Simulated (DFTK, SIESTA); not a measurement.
This is a calculation of ScF3 for SIESTA 5.4.2. 

File ScF3.fdf:

```
SystemName                      ScF3
SystemLabel                     ScF3
NumberOfSpecies                 2
NumberOfAtoms                   4
%block ChemicalSpeciesLabel
  1  21 Sc
  2   9 F
%endblock ChemicalSpeciesLabel

LatticeConstant                 1.0 Ang
%block LatticeVectors
     4.0124500000     0.0000000000     0.0000000000
     0.0000000000     4.0124500000     0.0000000000
     0.0000000000     0.0000000000     4.0124500000
%endblock LatticeVectors
AtomicCoordinatesFormat         Fractional
%block AtomicCoordinatesAndAtomicSpecies
     0.0000000000     0.0000000000     0.0000000000  1  Sc
     0.0000000000     0.0000000000     0.5000000000  2  F
     0.0000000000     0.5000000000     0.0000000000  2  F
     0.5000000000     0.0000000000     0.0000000000  2  F
%endblock AtomicCoordinatesAndAtomicSpecies

%block kgrid.MonkhorstPack
    7   0   0  0.0
    0   7   0  0.0
    0   0   7  0.0
%endblock kgrid.MonkhorstPack
XC.Functional                   GGA
XC.Authors                      PBEsol
PAO.BasisSize                   DZP
PAO.EnergyShift                 0.003 Ry
Mesh.Cutoff                     800 Ry
OccupationFunction              FD
ElectronicTemperature           0.05 eV
MaxSCFIterations                120
SCF.MustConverge                false
SCF.Mixer.Method                Pulay
SCF.Mixer.Weight                0.25
SCF.Mixer.History               8
SCF.DM.Tolerance                5.0e-05
SCF.H.Tolerance                 1.0e-03 eV
WriteForces                     true
Charge.Mulliken                 end
Charge.Hirshfeld                end
Charge.Voronoi                  end
SaveRho                         true
SaveElectrostaticPotential      true
%block PAO.Basis
  Sc 5
  n=3 0 2
    3.333 0.000
  n=4 0 2
    9.113 0.000
  n=3 1 2
    3.797 0.000
  n=4 1 1
    9.113
  n=3 2 2
    6.982 0.000
%endblock PAO.Basis
```

Potentials or basis: PseudoDojo 0.4 standard (PBEsol files), converted to PSML, two zetas on semicore shells, DZP (energy shift 0.003 Ry; two zetas on semicore shells).

Command:

```bash
$ siesta < ScF3.fdf > ScF3.out 2>&1
```

Question: Translate it to DFTK 0.8.2. Potentials or basis there: PseudoDojo SR PBEsol 0.4.1 standard (PBEsol), cutoff 1143 eV.

Answer: As run (cutoffs and basis follow the program's own potentials, and thresholds, step limits or extra output files can differ):

run.jl

```julia
using DFTK
using PseudoPotentialData
using Unitful, UnitfulAtomic
using LinearAlgebra, Printf
include("save.jl")
disable_threading()

# lattice vectors are the columns
lattice = austrip(1u"Å") * [       4.01245            0.0            0.0;
                      0.0        4.01245            0.0;
                      0.0            0.0        4.01245]
symbols   = [:Sc, :F, :F, :F]
positions = [[0.0, 0.0, 0.0],
             [0.0, 0.0, 0.5],
             [0.0, 0.5, 0.0],
             [0.5, 0.0, 0.0]]
pseudopotentials = PseudoFamily("dojo.nc.sr.pbesol.v0_4_1.standard.upf")
elements = Dict(s => ElementPsp(s, pseudopotentials) for s in unique(symbols))
atoms    = [elements[s] for s in symbols]

build_model(lattice, positions; symmetries=true) =
    model_DFT(lattice, atoms, positions;
              functionals=PBEsol(),
              temperature=austrip(0.05u"eV"),
              smearing=Smearing.FermiDirac(),
              symmetries)
Ecut  = 42.0  # hartree
kgrid = [7, 7, 7]
tol   = 1e-6
to_GPa = ustrip(uconvert(u"GPa", 1u"hartree/bohr^3"))

model = build_model(lattice, positions)
basis = PlaneWaveBasis(model; Ecut, kgrid)
display(basis)
scfres = self_consistent_field(basis;
                               tol,
                               nbandsalg=AdaptiveBands(model; n_bands_converge=21))
display(scfres.energies)
@printf "Fermi level: %.6f eV\n" ustrip(auconvert(u"eV", something(scfres.εF, NaN)))
forces = compute_forces_cart(scfres)
println("Forces (eV/Å)")
for (s, f) in zip(symbols, forces)
    @printf "%-3s %12.6f %12.6f %12.6f\n" s ustrip.(auconvert.(u"eV/Å", f))...
end
stress = compute_stresses_cart(scfres)
println("Stress (GPa)")
display(round.(stress * to_GPa; digits=4))
println("Levels at the first k-point (eV): ", round.(ustrip.(auconvert.(u"eV", scfres.eigenvalues[1][1:scfres.n_bands_converge])); digits=4))
save_scf!(scfres; forces, stress)
```

Potentials or basis: dojo.nc.sr.pbesol.v0_4_1.standard.upf (PBEsol).

Run with:

```console
$ julia --threads=1 run.jl  # save.jl only writes the numbers to a file and isn't shown; printed stress counts tension as positive
```

Both were run:

|  | SIESTA | DFTK |
| --- | --- | --- |
| Pressure | 1.9 GPa | 0.3 GPa |

The two runs disagree by more than potentials and bases usually give (in gap, levels, pressure or energy); the cause wasn't traced.

Pressure is positive in compression.

Wall-clock times with 4 atoms in the input: PBEsol single point in SIESTA, 65 s on one thread of Intel Xeon 6975P-C (Granite Rapids). Each time covers all that its run computed. The hosts were shared, so the times are rough.
